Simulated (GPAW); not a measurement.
# Rh (Fm-3m) in GPAW: further runs

One crystal, Rh, is run at these levels: PBEsol+D4, RPBE+D3(BJ); tasks: relaxation of cell and atoms.

Everything below comes from runs of GPAW 26.7.0. Logs are shortened: lines on timing, memory, paths and dates and some standing lists are left out, and cuts for length are marked. The log counts tension as positive stress, the text compression.

## Step 1: Starting point

The structure is cubic, space group Fm-3m (No. 225). Conventional cell: a = 3.796 Å, b = 3.796 Å, c = 3.796 Å, α = 90.00°, β = 90.00°, γ = 90.00°. Rh (site symmetry m-3m) has 12 Rh at 2.68 Å as nearest neighbours.

## Step 2: Relaxation of cell and atoms, PBEsol+D4, target pressure -2 GPa, at which the enthalpy is minimised

File run.py:

```python
from ase.calculators.mixing import SumCalculator
from ase.filters import FrechetCellFilter
from ase.io import read, write
from ase.optimize import BFGS
from ase.units import GPa
from dftd4.ase import DFTD4
from gpaw import GPAW, PW, setup_paths

setup_paths.insert(0, '.')

atoms = read('POSCAR')

calc = GPAW(mode=PW(600),
            xc='PBEsol',
            kpts={'size': (12, 12, 12), 'gamma': True},
            occupations={'name': 'fermi-dirac', 'width': 0.05},
            nbands=16,
            convergence={'density': 1e-05, 'forces': 0.0001},
            maxiter=150,
            txt='gpaw.txt')
atoms.calc = SumCalculator([calc, DFTD4(method='pbesol')])
opt = BFGS(FrechetCellFilter(atoms, scalar_pressure=-2 * GPa), trajectory='relax.traj', logfile='-')
done = opt.run(fmax=0.05, steps=60)
calc.write('gs.gpw')
write('result.traj', atoms)
print('Converged:', done)
print('Cell:', atoms.cell.cellpar().round(4))
print('Volume:', round(atoms.get_volume(), 4))
print(atoms.get_scaled_positions().round(5))
```

File POSCAR:

```
Rh
1.0
    0.0000000000      1.8978500000      1.8978500000
    1.8978500000      0.0000000000      1.8978500000
    1.8978500000      1.8978500000      0.0000000000
Rh
1
Direct
    0.0000000000      0.0000000000      0.0000000000
```

Potentials or basis: PAW data sets generated in the run's folder for this functional, pw.

Run with:

```console
gpaw-setup -f PBEsol Rh
OMP_NUM_THREADS=1 python run.py
```

gpaw.txt:

```text
__  _  _
 | _ |_)|_||  |
 |__||  | ||/\| - 26.7.0

Input parameters:
  mode=PW(ecut=600.0),
  convergence={'density': 1e-05, 'forces': 0.0001},
  kpts=MonkhorstPack(size=(12, 12, 12), gamma=True),
  maxiter=150,
  nbands=16,
  occupations=Occupations(name='fermi-dirac', width=0.05),
  xc=XC(name='PBEsol')

Diagonalizing LCAO Hamiltonian
Converting LCAO to pw mode

       Rh

Atoms  # Å, Bohr magnetons
|   | symbol |        x |        y |        z |    initial magnetic moments |
|---|--------|----------|----------|----------|-----------------------------|
| 0 |     Rh | 0.000000 | 0.000000 | 0.000000 | ( 0.0000,  0.0000,  0.0000) |

Unit cell  # Å
| periodic |        x |        y |        z |  lengths |    angles |
|----------|----------|----------|----------|----------|-----------|
|      yes | 0.000000 | 1.897850 | 1.897850 | 2.683965 | 60.000000 |
|      yes | 1.897850 | 0.000000 | 1.897850 | 2.683965 | 60.000000 |
|      yes | 1.897850 | 1.897850 | 0.000000 | 2.683965 | 60.000000 |

Number of symmetries: 48
[... 51 lines left out ...]

BZ-sampling:
  Number of BZ points: 1728
  Number of IBZ points: 72

  Monkhorst-Pack size: [12, 12, 12]
  Monkhorst-Pack shift: [0.041666666666666664, 0.041666666666666664, 0.041666666666666664]

K-points  # in reciprocal-cell coordinates
|     |                                coordinates |     weight |
|-----|--------------------------------------------|------------|
|   0 | ( -0.00000000,  -0.00000000,  -0.00000000) | 0.00057870 |
|   1 | (  0.08333333,   0.08333333,  -0.00000000) | 0.00347222 |
|   2 | (  0.08333333,   0.08333333,   0.08333333) | 0.00462963 |
|   3 | (  0.16666667,   0.08333333,   0.08333333) | 0.00694444 |
|   4 | (  0.16666667,   0.16666667,  -0.00000000) | 0.00347222 |
|   5 | (  0.16666667,   0.16666667,   0.08333333) | 0.01388889 |
|   6 | (  0.16666667,   0.16666667,   0.16666667) | 0.00462963 |
|   7 | (  0.25000000,   0.16666667,   0.08333333) | 0.01388889 |
|   8 | (  0.25000000,   0.16666667,   0.16666667) | 0.01388889 |
|   9 | (  0.25000000,   0.25000000,  -0.00000000) | 0.00347222 |
| ... |                                            |            |
|  71 | (  0.50000000,   0.50000000,   0.50000000) | 0.00231481 |

Plane wave coefficients: 471
Cutoff: 600.0 eV

Spin-components: 1 (collinear spins)
Bands:           16
Projectors:      6
Spin-degeneracy: 2
Datatype:        complex128

Parallelization:
  kpt:    1
  domain: 1
  band:   1

Density:
  Valence electrons: 15.0
  Components: 1
  Grid points: [16 16 16]
  Charge: 0.0  # |e|

Potential:
  Grid points: [16 16 16]

species:
  Rh:
    name:    Rhodium
    Z:       45.0
    valence: 15
    core:    30
    charge:  0.0  # [|e|]
    compensation charges:
      type: gauss
      rc: 0.38  # [Å]
      lmax: 2
    cutoffs:
      filter: 2.48  # [Å]
      core: 2.35  # [Å]
    projectors
    | kind |    occ | energy [eV] | rcut [Å] |
    |------|--------|-------------|----------|
[... 189 lines left out ...]
|     |                                coordinates |     weight |
|-----|--------------------------------------------|------------|
|   0 | ( -0.00000000,  -0.00000000,  -0.00000000) | 0.00057870 |
|   1 | (  0.08333333,   0.08333333,  -0.00000000) | 0.00347222 |
|   2 | (  0.08333333,   0.08333333,   0.08333333) | 0.00462963 |
|   3 | (  0.16666667,   0.08333333,   0.08333333) | 0.00694444 |
|   4 | (  0.16666667,   0.16666667,  -0.00000000) | 0.00347222 |
|   5 | (  0.16666667,   0.16666667,   0.08333333) | 0.01388889 |
|   6 | (  0.16666667,   0.16666667,   0.16666667) | 0.00462963 |
|   7 | (  0.25000000,   0.16666667,   0.08333333) | 0.01388889 |
|   8 | (  0.25000000,   0.16666667,   0.16666667) | 0.01388889 |
|   9 | (  0.25000000,   0.25000000,  -0.00000000) | 0.00347222 |
| ... |                                            |            |
|  71 | (  0.50000000,   0.50000000,   0.50000000) | 0.00231481 |

Plane wave coefficients: 464
Cutoff: 600.0 eV

Spin-components: 1 (collinear spins)
Bands:           16
Projectors:      6
Spin-degeneracy: 2
Datatype:        complex128

Parallelization:
  kpt:    1
  domain: 1
  band:   1

Density:
  Valence electrons: 15.0
  Components: 1
  Grid points: [16 16 16]
  Charge: 0.0  # |e|

Potential:
  Grid points: [16 16 16]

species:
  Rh:
    name:    Rhodium
    Z:       45.0
    valence: 15
    core:    30
    charge:  0.0  # [|e|]
    compensation charges:
      type: gauss
      rc: 0.38  # [Å]
      lmax: 2
    cutoffs:
      filter: 2.48  # [Å]
      core: 2.35  # [Å]
    projectors
    | kind |    occ | energy [eV] | rcut [Å] |
    |------|--------|-------------|----------|
    |   5s |  1.000 |      -4.322 |    1.270 |
    |   4p |  6.000 |     -50.387 |    1.381 |
    |   5p |  0.000 |      -0.797 |    1.381 |
    |   4d |  8.000 |      -5.955 |    1.244 |
    |    s |        |      22.889 |    1.270 |
    |    d |        |      21.257 |    1.244 |

    Using partial waves for Rh as LCAO basis

Reference energy: -130069.661446  # eV

eigensolver:
  PPCG
  Converge bands: occupied
  niter=2

density mixing:
  MSR1-Mixer
  Pratt-step length: 0.05
  Maximum mixing coefficient: 0.75
  Old densities: 10
  SVD Regularization: 0.005
  Good broyden scale: 1.0
  Trust region scale: 1.0
  Backstep threshold: 4.0
  History deletion threshold: 6.0
  Fourier metric: weight=20.0, sigma=0.015

occupation numbers:
  Fermi-Dirac:
    width: 0.0500  # eV

poisson solver:
  ecut: 4800.0  # eV

xc functional:
  name: PBEsol with 2 nearest neighbor stencil

convergence criteria:
- Maximum integral of absolute [dens]ity change: 1e-05 electrons / valence electron
- Maximum change in the atomic [forces] across last 2 cycles: 0.0001 eV/Ang OR
Maximum error relative to the maximum force is below inf
- Maximum [total energy] change in last 3 cyles: 0.0005 eV / valence electron
- Maximum integral of absolute [eigenst]ate change: 4e-08 eV^2 / valence electron
maximum number of iterations: 150

SCF iterations
|iter     | |      energy | eigst |  dens |force |
|---------|-|-------------|-------|-------|------|
|iter:   1| |   -8.177883 | -1.88 |       |      |
|iter:   2| |   -8.175821 | -5.22 | -2.00 |      |
|iter:   3| |   -8.169224 | -3.97 | -2.06 |      |
|iter:   4| |   -8.169398c| -5.26 | -2.91 |      |
|iter:   5| |   -8.169516c| -5.13 | -3.20 |      |
|iter:   6| |   -8.169516c| -7.52c| -4.21 |      |
|iter:   7| |   -8.169517c| -8.11c| -4.49 |      |
|iter:   8| |   -8.169517c| -9.60c| -6.07c|      |
|iter:   9| |   -8.169517c|-10.47c| -6.38c|-24.83c|

Converged in 9 steps
Energy contributions relative to reference atoms: (reference = -130069.661446)

Energy contributions:
  Kinetic:          -3.993459
  Coulomb:           1.613658
  Zero:             -0.071526
  External:          0.000000
  Xc:               -5.714222
  Entropy:          -0.007935
  Spinorbit:         0.000000
  ----------------------------
  Free energy:      -8.173484
  Extrapolated:     -8.169517

dipole moment: (-11.469054, -11.469054, -11.469054)  # |e|*Ang

Fermi level: 12.122
Eigenvalues  # (at kpt = [-0.000, -0.000, -0.000])
| band index |      eig [eV] | occ [0-2] |
|------------|---------------|-----------|
|          0 |       -34.275 |     2.000 |
|          1 |       -34.275 |     2.000 |
|          2 |       -34.275 |     2.000 |
|          3 |         3.910 |     2.000 |
|          4 |         8.902 |     2.000 |
|          5 |         8.902 |     2.000 |
[... 8 lines left out ...]
|         14 |        44.284 |     0.000 |
|         15 |        44.586 |     0.000 |

No gap
No difference between direct/indirect transitions

Stress tensor  # eV/Ang^3
|         x |         y |         z |
|-----------|-----------|-----------|
| -0.021934 |  0.000000 |  0.000000 |
|  0.000000 | -0.021934 | -0.000000 |
|  0.000000 | -0.000000 | -0.021934 |

Forces  # eV/Ang
|       x |        y |       z |
|---------|----------|---------|
| 0.00000 | -0.00000 | 0.00000 |  # Rh   0

# Writing to gs.gpw (mode='')
```

stdout:

```text
Step          Energy          fmax
BFGS:    0       -8.836352        0.390588
BFGS:    1       -8.839599        0.019258
Converged: True
Cell: [ 2.669  2.669  2.669 60.    60.    60.   ]
Volume: 13.4445
[[0. 0. 0.]]
```

Run time: 19 s. Hardware: 1 thread of Intel Xeon Platinum 8488C (Sapphire Rapids), shared host; peak memory 0.16 GiB.

Results:

- Free energy: -8.6757 eV
- Relaxed volume: 13.44 Å³/atom
- Relaxed cell: a = 2.669 Å, b = 2.669 Å, c = 2.669 Å, α = 60.00°, β = 60.00°, γ = 60.00°
- Space group after relaxing (to 0.05 Å): Fm-3m (No. 225)
- Energy change on relaxing (the enthalpy is what falls): -6.1 meV/atom
- Ionic steps: 2
- Pressure after relaxing: -1.8 GPa
- Band gap on the k mesh: none (metal or under the smearing width)
- Dispersion energy per atom: -0.502 eV

Step by step:
```
step  energy change (eV)  largest force (eV/Å)  pressure (GPa)  volume (Å³)
   1              0.0000                0.0000           -6.58        13.67
   2             -0.0061                0.0000           -1.77        13.44
```

Final structure:
```
Rh
1.0
     0.00000    1.88729    1.88729
     1.88729    0.00000    1.88729
     1.88729    1.88729    0.00000
Rh
1
Direct
  0.00000 0.00000 0.00000
```

Caveat: the real-space grid changes only in steps as the cell moves; pairwise dispersion overbinds metals, which lowers pressure and volume.

## Step 3: Relaxation of cell and atoms, RPBE+D3(BJ), target pressure -2 GPa, at which the enthalpy is minimised

File run.py:

```python
from ase.calculators.mixing import SumCalculator
from ase.filters import FrechetCellFilter
from ase.io import read, write
from ase.optimize import FIRE
from ase.units import GPa
from dftd3.ase import DFTD3
from gpaw import GPAW, PW

atoms = read('POSCAR')

calc = GPAW(mode=PW(600),
            xc='RPBE',
            kpts={'size': (12, 12, 12), 'gamma': True},
            occupations={'name': 'fermi-dirac', 'width': 0.05},
            nbands=16,
            convergence={'density': 1e-05, 'forces': 0.0001},
            maxiter=150,
            txt='gpaw.txt')
atoms.calc = SumCalculator([calc, DFTD3(method='rpbe', damping='d3bj')])
opt = FIRE(FrechetCellFilter(atoms, scalar_pressure=-2 * GPa), trajectory='relax.traj', logfile='-')
done = opt.run(fmax=0.02, steps=40)
calc.write('gs.gpw')
write('result.traj', atoms)
print('Converged:', done)
print('Cell:', atoms.cell.cellpar().round(4))
print('Volume:', round(atoms.get_volume(), 4))
print(atoms.get_scaled_positions().round(5))
```

POSCAR is that of step 2.

Potentials or basis: the program's PAW data sets (release 1.2.1) made for this functional, pw.

Run with:

```console
OMP_NUM_THREADS=1 python run.py
```

It took 65 s on 1 thread of Intel Xeon Platinum 8488C (Sapphire Rapids), shared host; peak memory 0.21 GiB.

It converged, with:

```yaml
Free_energy: -10.2337 eV
Relaxed_volume: 12.59 Å³/atom
Relaxed_cell: a = 2.611 Å, b = 2.611 Å, c = 2.611 Å, α = 60.00°, β = 60.00°, γ = 60.00°
Space_group_after_relaxing_to_0.05_Å: Fm-3m (No. 225)
Energy_change_on_relaxing_the_enthalpy_is_what_falls: -109.4 meV/atom
Ionic_steps: 12
Pressure_after_relaxing: -2.2 GPa
Band_gap_on_the_k_mesh: none (metal or under the smearing width)
Dispersion_energy_per_atom: -3.781 eV
```

The path:
```
step  energy change (eV)  largest force (eV/Å)  pressure (GPa)  volume (Å³)
   1              0.0000                0.0000          -27.77        13.67
   2             -0.1023                0.0000           -8.28        12.80
   3             -0.0550                0.0000           26.29        11.80
   4             -0.0809                0.0000           18.57        11.99
   5             -0.1062                0.0000            6.39        12.32
   6             -0.1059                0.0000           -6.08        12.72
   7             -0.1062                0.0000           -5.86        12.71
   8             -0.1067                0.0000           -5.44        12.70
   9             -0.1074                0.0000           -4.82        12.68
  10             -0.1082                0.0000           -4.04        12.65
  11             -0.1089                0.0000           -3.14        12.62
  12             -0.1094                0.0000           -2.17        12.59
```

Final structure:
```cif
data_structure
_symmetry_space_group_name_H-M 'P 1'
_symmetry_Int_Tables_number 1
_cell_length_a 2.6109
_cell_length_b 2.6109
_cell_length_c 2.6109
_cell_angle_alpha 60.000
_cell_angle_beta 60.000
_cell_angle_gamma 60.000
_cell_volume 12.59
loop_
_atom_site_label
_atom_site_type_symbol
_atom_site_fract_x
_atom_site_fract_y
_atom_site_fract_z
_atom_site_occupancy
Rh1 Rh 0.00000 0.00000 0.00000 1
```

Levels at points of the mesh, in eV from the Fermi level:
| k point | band 5 | band 6 | band 7 | band 8 | band 9 | band 10 |
| --- | --- | --- | --- | --- | --- | --- |
| (0.00, 0.00, 0.00) | -3.54 | -3.54 | -3.54 | -1.17 | -1.17 | 16.36 |
| (0.50, 0.50, 0.00) | -6.76 | 0.59 | 1.12 | 1.12 | 3.44 | 13.43 |
| (0.50, 0.50, 0.50) | -3.65 | -3.65 | 0.63 | 0.63 | 0.67 | 9.62 |

Caveat: the real-space grid changes only in steps as the cell moves; pairwise dispersion overbinds metals, which lowers pressure and volume.
